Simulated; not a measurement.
Geometry optimisation: input, command and trajectory.

```yaml
crystal:
  lattice:
    - [-5.4631893092, 5.462546744, 0.0742926288]
    - [0.0740642288, 5.462318344, -5.4618642544]
    - [-5.463186378, -0.0742896976, -5.4620897231]
  atoms:
    - { symbol: Si, position: [0.6262422632, 0.6270299101, 0.1219140879] }
    - { symbol: Si, position: [0.126322367, 0.121027484, 0.6279549155] }
    - { symbol: Si, position: [0.9988001773, 0.4994596262, 0.0006104019] }
    - { symbol: Si, position: [0.4988261559, 0.9993795237, 0.5004239044] }
    - { symbol: Ge, position: [0.9998228787, 0.4996059171, 0.5007430945] }
    - { symbol: Si, position: [0.4992152535, 0.9993415584, 0.0002113843] }
    - { symbol: Si, position: [0.9987369053, 0.9995946041, 0.500502614] }
    - { symbol: Si, position: [0.4987723555, 0.4994036059, 0.0005178546] }
    - { symbol: Si, position: [0.6229180767, 0.6285614392, 0.6297270178] }
    - { symbol: Si, position: [0.125269051, 0.1252253333, 0.1262911324] }
    - { symbol: Si, position: [0.626190877, 0.1210281333, 0.627909361] }
    - { symbol: Si, position: [0.1262420621, 0.6269573198, 0.1221694505] }
    - { symbol: Si, position: [0.1229325347, 0.6287715993, 0.6298234575] }
    - { symbol: Si, position: [0.625323877, 0.1251846522, 0.1262432513] }
    - { symbol: Ge, position: [0.4998134448, 0.4996020322, 0.5004512583] }
    - { symbol: Si, position: [0.9992824052, 0.9992757719, 0.0002612343] }
  symmetry: { detect: false }
basis:
  ecutwfc: 420
kpoints:
  mp_grid: { grid: [3, 3, 3] }
hamiltonian:
  xc: pbe
scf:
  occupations: { method: gaussian, width: 0.1 }
  lower_state_search: "off"
output:
  forces: true
  stress: true
  eigenvalues: true
relax:
  adjacent_minimum: "off"
  f_tol: 0.04
  max_steps: 25
  cell: { stress_tol: 0.3 }
```

```bash
dft run input.yaml --threads 4 --pin off --max-ram 9216MiB --backend cpu --events-out ev --progress --plain --runs-dir out
```

Computed with an electronic-structure code, DFT PBE, scalar-relativistic, plane waves, PAW.

Of 4 frames 4 are shown, positions in Å and forces in eV/Å; the SCF threshold varies from step to step. Steps run on the plane waves of an earlier cell, with a Pulay correction in the pressure. The basis is chosen afresh for the last frame, the zero of the energies, and can be on the way; energy and pressure step there, also at an unchanged geometry.

```xyz
16
Lattice="-5.4632 5.4625 0.0743 0.0741 5.4623 -5.4619 -5.4632 -0.0743 -5.4621" Properties=species:S:1:pos:R:3:forces:R:3 pbc="T T T" step=1 free_energy_over_end_meV_per_atom=2.62 pressure_GPa=0.11
Si   -4.0409    6.8369   -4.0441    0.0160   -0.0120    0.0210
Si   -4.1118    1.3045   -4.0816    0.0140   -0.0190    0.0170
Si   -5.4230    8.1842   -2.6571   -0.0260    0.0260   -0.0220
Si   -5.3851    8.1466   -8.1548   -0.0280    0.0270   -0.0230
Ge   -8.1609    8.1534   -5.3896   -0.0120    0.0130   -0.0170
Si   -2.6544    8.1857   -5.4223   -0.0230    0.0210   -0.0260
Si   -8.1166   10.8786   -8.1192   -0.0260    0.0250   -0.0200
Si   -2.6907    5.4524   -2.6934   -0.0270    0.0270   -0.0230
Si   -6.7969    6.7893   -6.8265    0.0330   -0.0300    0.0250
Si   -1.3650    1.3589   -1.3645    0.0250   -0.0230    0.0230
Si   -6.8424    4.0350   -4.0442    0.0120   -0.0160    0.0190
Si   -1.3107    4.1052   -4.0823    0.0180   -0.0130    0.0200
Si   -4.0659    4.0593   -6.8653    0.0350   -0.0330    0.0270
Si   -4.0967    4.0903   -1.3268    0.0260   -0.0240    0.0250
Ge   -5.4276    5.4221   -5.4251   -0.0140    0.0120   -0.0190
Si   -5.3867   10.9170   -5.3851   -0.0220    0.0210   -0.0260
16
Lattice="-5.5264 5.5270 -0.0473 -0.0475 5.5269 -5.5263 -5.5260 0.0477 -5.5261" Properties=species:S:1:pos:R:3:forces:R:3 pbc="T T T" step=2 free_energy_over_end_meV_per_atom=1.79 pressure_GPa=-0.05
Si   -4.1528    6.9208   -4.1559   -0.1130    0.1250   -0.1130
Si   -4.1620    1.3848   -4.1324   -0.1270    0.1120   -0.1130
Si   -5.5608    8.2942   -2.8239    0.1210   -0.1160    0.1240
Si   -5.5832    8.3187   -8.3259    0.1170   -0.1190    0.1240
Ge   -8.3277    8.3230   -5.5874    0.1000   -0.1000    0.0910
Si   -2.8202    8.2945   -5.5605    0.1190   -0.1190    0.1150
Si   -8.3462   11.0825   -8.3501    0.1160   -0.1200    0.1250
Si   -2.7972    5.5306   -2.7999    0.1200   -0.1160    0.1240
Si   -6.9378    6.9330   -6.9701   -0.0960    0.0960   -0.1090
Si   -1.3823    1.3769   -1.3825   -0.1200    0.1200   -0.1210
Si   -6.9249    4.1481   -4.1559   -0.1260    0.1120   -0.1130
Si   -1.3901    4.1569   -4.1328   -0.1130    0.1260   -0.1120
Si   -4.1748    4.1699   -6.9471   -0.0960    0.0960   -0.1070
Si   -4.1456    4.1405   -1.4059   -0.1200    0.1200   -0.1210
Ge   -5.5639    5.5595   -5.5629    0.1000   -0.1000    0.0900
Si   -5.5836   11.0580   -5.5841    0.1190   -0.1190    0.1150
16
Lattice="-5.5001 5.5001 0.0042 0.0040 5.4998 -5.4993 -5.4998 -0.0039 -5.4993" Properties=species:S:1:pos:R:3:forces:R:3 pbc="T T T" step=3 free_energy_over_end_meV_per_atom=0.01 pressure_GPa=0.00
Si   -4.1074    6.8877   -4.1102   -0.0210    0.0240   -0.0190
Si   -4.1431    1.3523   -4.1125   -0.0240    0.0190   -0.0200
Si   -5.5015    8.2473   -2.7517    0.0190   -0.0170    0.0200
Si   -5.4989    8.2451   -8.2524    0.0170   -0.0180    0.0190
Ge   -8.2551    8.2492   -5.5022    0.0160   -0.0150    0.0130
Si   -2.7493    8.2478   -5.5014    0.0200   -0.0200    0.0180
Si   -8.2489   10.9955   -8.2510    0.0170   -0.0180    0.0210
Si   -2.7511    5.4970   -2.7534    0.0180   -0.0170    0.0200
Si   -6.8789    6.8729   -6.9107   -0.0060    0.0070   -0.0130
Si   -1.3770    1.3713   -1.3767   -0.0190    0.0190   -0.0200
Si   -6.8927    4.1020   -4.1103   -0.0250    0.0200   -0.0190
Si   -1.3580    4.1374   -4.1129   -0.0200    0.0240   -0.0190
Si   -4.1291    4.1235   -6.9136   -0.0060    0.0060   -0.0110
Si   -4.1270    4.1214   -1.3744   -0.0190    0.0190   -0.0200
Ge   -5.5043    5.4991   -5.5035    0.0140   -0.0150    0.0120
Si   -5.4996   10.9979   -5.4992    0.0200   -0.0200    0.0180
16
Lattice="-5.5001 5.5001 0.0042 0.0040 5.4998 -5.4993 -5.4998 -0.0039 -5.4993" Properties=species:S:1:pos:R:3:forces:R:3 pbc="T T T" step=4 free_energy_over_end_meV_per_atom=0.00 pressure_GPa=0.01
Si   -4.1074    6.8877   -4.1102   -0.0210    0.0240   -0.0190
Si   -4.1431    1.3523   -4.1125   -0.0240    0.0190   -0.0200
Si   -5.5015    8.2473   -2.7517    0.0180   -0.0170    0.0200
Si   -5.4989    8.2451   -8.2524    0.0170   -0.0170    0.0190
Ge   -8.2551    8.2492   -5.5022    0.0160   -0.0150    0.0130
Si   -2.7493    8.2478   -5.5014    0.0190   -0.0200    0.0180
Si   -8.2489   10.9955   -8.2510    0.0170   -0.0180    0.0210
Si   -2.7511    5.4970   -2.7534    0.0180   -0.0170    0.0200
Si   -6.8789    6.8729   -6.9107   -0.0060    0.0070   -0.0130
Si   -1.3770    1.3713   -1.3767   -0.0190    0.0190   -0.0200
Si   -6.8927    4.1020   -4.1103   -0.0250    0.0200   -0.0190
Si   -1.3580    4.1374   -4.1129   -0.0200    0.0240   -0.0190
Si   -4.1291    4.1235   -6.9136   -0.0060    0.0060   -0.0110
Si   -4.1270    4.1214   -1.3744   -0.0190    0.0190   -0.0200
Ge   -5.5043    5.4991   -5.5035    0.0140   -0.0150    0.0120
Si   -5.4996   10.9979   -5.4992    0.0200   -0.0200    0.0180
```

It took 44 s on 4 threads of Arm Neoverse V1, on a shared host, peak memory 0.87 GiB.

The k mesh is coarse.